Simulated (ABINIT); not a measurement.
The system is SnAs.

```
Sn As
1.0
     0.00000    2.84050    2.84050
     2.84050    0.00000    2.84050
     2.84050    2.84050    0.00000
Sn As
1 1
Direct
  0.00000 0.00000 0.00000
  0.50000 0.50000 0.50000
```

Program: ABINIT 10.8.3 (patched build). Alike in all runs: cell as given; smearing fermi-dirac 0.05 eV. Hardware: 1 thread of Arm Neoverse V1, with other jobs on the host.

Question: Order these runs on this cell by their wall time, lowest first.
A. task band structure; level SOGGA; potentials or basis JTH PAW PBE v2.0; spin SOC, no magnetisation; k mesh 8 × 8 × 8; cutoff (eV) 599; fine-grid cutoff 1197.3 eV
B. task single point; level LDA; potentials or basis JTH PAW LDA v2.0; spin off; k mesh 10 × 10 × 10; cutoff (eV) 408; fine-grid cutoff 816.342 eV
C. task single point; level r2SCAN; potentials or basis JTH PAW PBE v2.0; spin off; k mesh 10 × 10 × 10; cutoff (eV) 707; fine-grid cutoff 1306.15 eV

Answer: B (28 s), C (180 s), A (790 s).
